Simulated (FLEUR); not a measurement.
A run of FLEUR MaX-R8.1 (later development tree) is set up as follows.

The input inp.xml:

```xml
<?xml version="1.0" encoding="UTF-8" standalone="no"?>
<fleurInput fleurInputVersion="0.39">
   <comment>
      MnRh                                                                                                
   </comment>
   <calculationSetup>
      <cutoffs Kmax="4.62" Gmax="14.3" GmaxXC="14.3" numbands="0"/>
      <scfLoop itmax="80" minDistance="0.0001" maxIterBroyd="30" imix="Anderson" alpha="0.05" precondParam="0.0" spinf="2.0" sdNocoIR="T"/>
      <coreElectrons ctail="F" frcor="F" kcrel="0" coretail_lmax="0"/>
      <xcFunctional name="LibXC" relativisticCorrections="F">
         <LibXCName exchange="mgga_x_r2scan" correlation="mgga_c_r2scan"/>
         <AuxGGA exchange="117" correlation="130"/>
      </xcFunctional>
      <magnetism jspins="2"/>
      <soc l_soc="F" theta="0.0" phi="0.0" spav="F"/>
      <expertModes spex="0" secvar="F"/>
      <geometryOptimization l_f="F" forcealpha="1.0" forcemix="BFGS" epsdisp="0.00001" epsforce="0.00001"/>
      <ldaU l_linMix="F" mixParam="0.05" spinf="1.0"/>
   </calculationSetup>
   <cell>
      <bzIntegration valenceElectrons="32.0" mode="hist" fermiSmearingEnergy="0.00183747">
         <kPointListSelection listName="default-1"/>
         <!-- k-points included here -->
         <xi:include xmlns:xi="http://www.w3.org/2001/XInclude" href="kpts.xml"> </xi:include>
      </bzIntegration>
      <!-- symmetry operations included here -->
      <xi:include xmlns:xi="http://www.w3.org/2001/XInclude" href="sym.xml"> </xi:include>
      <bulkLattice scale="1.0">
         <bravaisMatrix>
            <row-1>    5.7523263232824000     0.0000000000000000     0.0000000000000000</row-1>
            <row-2>    0.0000000000000000     5.7523263232824000     0.0000000000000000</row-2>
            <row-3>    0.0000000000000000     0.0000000000000000     5.7523263232824000</row-3>
         </bravaisMatrix>
      </bulkLattice>
   </cell>
   <atomSpecies>
      <species name="Rhodium (R.601" element="Rh" atomicNumber="45">
         <mtSphere radius="2.49" gridPoints="823" logIncrement="0.016"/>
         <atomicCutoffs lmax="10" lnonsphr="10"/>
         <electronConfig flipSpins="F">
            <coreConfig>(1s1/2) (2s1/2) (2p1/2) (2p3/2) (3s1/2) (3p1/2) (3p3/2) (3d3/2) (3d5/2)</coreConfig>
            <valenceConfig>(4s1/2) (4p1/2) (4p3/2) (5s1/2) (4d3/2) (4d5/2)</valenceConfig>
            <stateOccupation state="(5s1/2)" spinUp="0.5" spinDown="0.5"/>
            <stateOccupation state="(4d3/2)" spinUp="1.6" spinDown="1.6"/>
            <stateOccupation state="(4d5/2)" spinUp="2.7005" spinDown="2.0995"/>
         </electronConfig>
         <energyParameters s="5" p="5" d="4" f="4"/>
         <lo type="SCLO" l="0" n="4" eDeriv="0"/>
         <lo type="SCLO" l="1" n="4" eDeriv="0"/>
         <lo type="SCLO" l="1" n="4" eDeriv="1"/>
         <lo type="SCLO" l="2" n="4" eDeriv="2"/>
         <lo type="SCLO" l="3" n="4" eDeriv="2"/>
      </species>
      <species name="Manganese 4.000" element="Mn" atomicNumber="25">
         <mtSphere radius="2.12" gridPoints="701" logIncrement="0.017"/>
         <atomicCutoffs lmax="8" lnonsphr="8"/>
         <electronConfig flipSpins="F">
            <coreConfig>(1s1/2) (2s1/2) (2p1/2) (2p3/2)</coreConfig>
            <valenceConfig>(3s1/2) (3p1/2) (3p3/2) (4s1/2) (3d3/2) (3d5/2)</valenceConfig>
            <stateOccupation state="(3d3/2)" spinUp="1.5" spinDown="0.5"/>
            <stateOccupation state="(3d5/2)" spinUp="3.0" spinDown="0.0"/>
         </electronConfig>
         <energyParameters s="4" p="4" d="3" f="4"/>
         <lo type="SCLO" l="0" n="3" eDeriv="0"/>
         <lo type="SCLO" l="1" n="3" eDeriv="0"/>
         <lo type="SCLO" l="1" n="3" eDeriv="1"/>
         <lo type="SCLO" l="2" n="3" eDeriv="2"/>
         <lo type="SCLO" l="3" n="4" eDeriv="2"/>
      </species>
   </atomSpecies>
   <atomGroups>
      <atomGroup species="Rhodium (R.601">
         <relPos label="                   1">1.000/2.000 1.000/2.000 1.000/2.000</relPos>
         <force calculate="T" relaxXYZ="TTT"/>
      </atomGroup>
      <atomGroup species="Manganese 4.000">
         <relPos label="                   2">.0000000000 .0000000000 .0000000000</relPos>
         <force calculate="T" relaxXYZ="TTT"/>
      </atomGroup>
   </atomGroups>
   <output dos="F" band="F" slice="F">
      <checks vchk="F" cdinf="F"/>
      <bandDOS minEnergy="-.5*Htr" maxEnergy="0.5*Htr" sigma="0.015" storeEVData="T"/>
      <vacuumDOS vacdos="F" integ="F" star="F" nstars="0" locx1="0.0" locy1="0.0" locx2="0.0" locy2="0.0" nstm="0" tworkf="0.0"/>
      <unfoldingBand unfoldBand="F" supercellX="1" supercellY="1" supercellZ="1"/>
      <plotting iplot="0" polar="F">
         <plot TwoD="T" vec1="  1.0  0.0  0.0" vec2="  0.0  1.0  0.0" vec3="  0.0  0.0  1.0" zero="  0.0  0.0  0.0" file="plot"/>
      </plotting>
      <chargeDensitySlicing numkpt="0" minEigenval="0.0" maxEigenval="0.0" nnne="0" pallst="F"/>
      <specialOutput eonly="F"/>
      <moessbauerParams electricFieldGradient="T" isomerShift="T" coreHyperfine="T" valenceHyperfine="T"/>
      <magneticCircularDichroism mcd="F" energyLo="-10.0" energyUp="0.0"/>
   </output>
  <!-- We include the file relax.xml here to enable relaxations (see documentation) -->
  <xi:include xmlns:xi="http://www.w3.org/2001/XInclude" href="relax.xml"> <xi:fallback/> </xi:include>
</fleurInput>
```

crystal.txt

```
MnRh
&input cartesian=F /
3.0440000000  0.0000000000  0.0000000000
0.0000000000  3.0440000000  0.0000000000
0.0000000000  0.0000000000  3.0440000000
1.8897261246
1.0 1.0 1.0

2
45 0.5000000000  0.5000000000  0.5000000000 : 0.601
25 0.0000000000  0.0000000000  0.0000000000 : 4.000

&kpt div1=9 div2=9 div3=9 gamma=T /
```

Contents of inp.xml (bands):

```
<?xml version="1.0" encoding="UTF-8" standalone="no"?>
<fleurInput fleurInputVersion="0.39">
   <comment>
      MnRh                                                                                                
   </comment>
   <calculationSetup>
      <cutoffs Kmax="4.62" Gmax="14.3" GmaxXC="14.3" numbands="0"/>
      <scfLoop itmax="80" minDistance="0.0001" maxIterBroyd="30" imix="Anderson" alpha="0.05" precondParam="0.0" spinf="2.0" sdNocoIR="T"/>
      <coreElectrons ctail="F" frcor="F" kcrel="0" coretail_lmax="0"/>
      <xcFunctional name="LibXC" relativisticCorrections="F">
         <LibXCName exchange="mgga_x_r2scan" correlation="mgga_c_r2scan"/>
         <AuxGGA exchange="117" correlation="130"/>
      </xcFunctional>
      <magnetism jspins="2"/>
      <soc l_soc="F" theta="0.0" phi="0.0" spav="F"/>
      <expertModes spex="0" secvar="F"/>
      <geometryOptimization l_f="F" forcealpha="1.0" forcemix="BFGS" epsdisp="0.00001" epsforce="0.00001"/>
      <ldaU l_linMix="F" mixParam="0.05" spinf="1.0"/>
   </calculationSetup>
   <cell>
      <bzIntegration valenceElectrons="32.0" mode="hist" fermiSmearingEnergy="0.00183747">
         <kPointListSelection listName="path-1"/>
         <!-- k-points included here -->
         <xi:include xmlns:xi="http://www.w3.org/2001/XInclude" href="kpts.xml"> </xi:include>
      </bzIntegration>
      <!-- symmetry operations included here -->
      <xi:include xmlns:xi="http://www.w3.org/2001/XInclude" href="sym.xml"> </xi:include>
      <bulkLattice scale="1.0">
         <bravaisMatrix>
            <row-1>    5.7523263232824000     0.0000000000000000     0.0000000000000000</row-1>
            <row-2>    0.0000000000000000     5.7523263232824000     0.0000000000000000</row-2>
            <row-3>    0.0000000000000000     0.0000000000000000     5.7523263232824000</row-3>
         </bravaisMatrix>
      </bulkLattice>
   </cell>
   <atomSpecies>
      <species name="Rhodium (R.601" element="Rh" atomicNumber="45">
         <mtSphere radius="2.49" gridPoints="823" logIncrement="0.016"/>
         <atomicCutoffs lmax="10" lnonsphr="10"/>
         <electronConfig flipSpins="F">
            <coreConfig>(1s1/2) (2s1/2) (2p1/2) (2p3/2) (3s1/2) (3p1/2) (3p3/2) (3d3/2) (3d5/2)</coreConfig>
            <valenceConfig>(4s1/2) (4p1/2) (4p3/2) (5s1/2) (4d3/2) (4d5/2)</valenceConfig>
            <stateOccupation state="(5s1/2)" spinUp="0.5" spinDown="0.5"/>
            <stateOccupation state="(4d3/2)" spinUp="1.6" spinDown="1.6"/>
            <stateOccupation state="(4d5/2)" spinUp="2.7005" spinDown="2.0995"/>
         </electronConfig>
         <energyParameters s="5" p="5" d="4" f="4"/>
         <lo type="SCLO" l="0" n="4" eDeriv="0"/>
         <lo type="SCLO" l="1" n="4" eDeriv="0"/>
         <lo type="SCLO" l="1" n="4" eDeriv="1"/>
         <lo type="SCLO" l="2" n="4" eDeriv="2"/>
         <lo type="SCLO" l="3" n="4" eDeriv="2"/>
      </species>
      <species name="Manganese 4.000" element="Mn" atomicNumber="25">
         <mtSphere radius="2.12" gridPoints="701" logIncrement="0.017"/>
         <atomicCutoffs lmax="8" lnonsphr="8"/>
         <electronConfig flipSpins="F">
            <coreConfig>(1s1/2) (2s1/2) (2p1/2) (2p3/2)</coreConfig>
            <valenceConfig>(3s1/2) (3p1/2) (3p3/2) (4s1/2) (3d3/2) (3d5/2)</valenceConfig>
            <stateOccupation state="(3d3/2)" spinUp="1.5" spinDown="0.5"/>
            <stateOccupation state="(3d5/2)" spinUp="3.0" spinDown="0.0"/>
         </electronConfig>
         <energyParameters s="4" p="4" d="3" f="4"/>
         <lo type="SCLO" l="0" n="3" eDeriv="0"/>
         <lo type="SCLO" l="1" n="3" eDeriv="0"/>
         <lo type="SCLO" l="1" n="3" eDeriv="1"/>
         <lo type="SCLO" l="2" n="3" eDeriv="2"/>
         <lo type="SCLO" l="3" n="4" eDeriv="2"/>
      </species>
   </atomSpecies>
   <atomGroups>
      <atomGroup species="Rhodium (R.601">
         <relPos label="                   1">1.000/2.000 1.000/2.000 1.000/2.000</relPos>
         <force calculate="T" relaxXYZ="TTT"/>
      </atomGroup>
      <atomGroup species="Manganese 4.000">
         <relPos label="                   2">.0000000000 .0000000000 .0000000000</relPos>
         <force calculate="T" relaxXYZ="TTT"/>
      </atomGroup>
   </atomGroups>
   <output dos="F" band="T" slice="F">
      <checks vchk="F" cdinf="F"/>
      <bandDOS minEnergy="-.5*Htr" maxEnergy="0.5*Htr" sigma="0.015" storeEVData="T"/>
      <vacuumDOS vacdos="F" integ="F" star="F" nstars="0" locx1="0.0" locy1="0.0" locx2="0.0" locy2="0.0" nstm="0" tworkf="0.0"/>
      <unfoldingBand unfoldBand="F" supercellX="1" supercellY="1" supercellZ="1"/>
      <plotting iplot="0" polar="F">
         <plot TwoD="T" vec1="  1.0  0.0  0.0" vec2="  0.0  1.0  0.0" vec3="  0.0  0.0  1.0" zero="  0.0  0.0  0.0" file="plot"/>
      </plotting>
      <chargeDensitySlicing numkpt="0" minEigenval="0.0" maxEigenval="0.0" nnne="0" pallst="F"/>
      <specialOutput eonly="F"/>
      <moessbauerParams electricFieldGradient="T" isomerShift="T" coreHyperfine="T" valenceHyperfine="T"/>
      <magneticCircularDichroism mcd="F" energyLo="-10.0" energyUp="0.0"/>
   </output>
  <!-- We include the file relax.xml here to enable relaxations (see documentation) -->
  <xi:include xmlns:xi="http://www.w3.org/2001/XInclude" href="relax.xml"> <xi:fallback/> </xi:include>
</fleurInput>
```

Potentials or basis: all-electron, FLAPW.

Launch:

```console
$ inpgen -f crystal.txt -profile fastHighL
$ # inp.xml edited to the form shown
$ fleur_MPI
$ fleur_MPI   # second run, on inp.xml (bands)
```

Q: Estimate the net moment.

A: 4.13 μB per cell.

Q: What does it give for the band gap along the path?

A: None (metal or under the smearing width).

Core levels (eV from the Fermi level):
| atom | levels |
| --- | --- |
| 1 Rh | 1s1/2 -23023.6, 2s1/2 -3333.5, 2p1/2 -3085.5, 2p3/2 -2940.9, 3s1/2 -592.2, 3p1/2 -495.2, 3p3/2 -470.3, 3d3/2 -298.9, 3d5/2 -294.0 |
| 2 Mn | 1s1/2 -6422.0, 2s1/2 -737.5, 2p1/2 -630.3, 2p3/2 -619.9 |

Caveat: the meta-GGA is that of a development version, with a GGA for the radial functions and cores and without core tails.

Run time: the r2SCAN band structure behind this (2 atoms in its input) took 2.8 min of wall time on one thread of Intel Xeon at 2.7 GHz. Command: `inpgen -f crystal.txt -profile fastHighL; fleur_MPI; fleur_MPI (bands)`. The host was shared, so the time is rough.
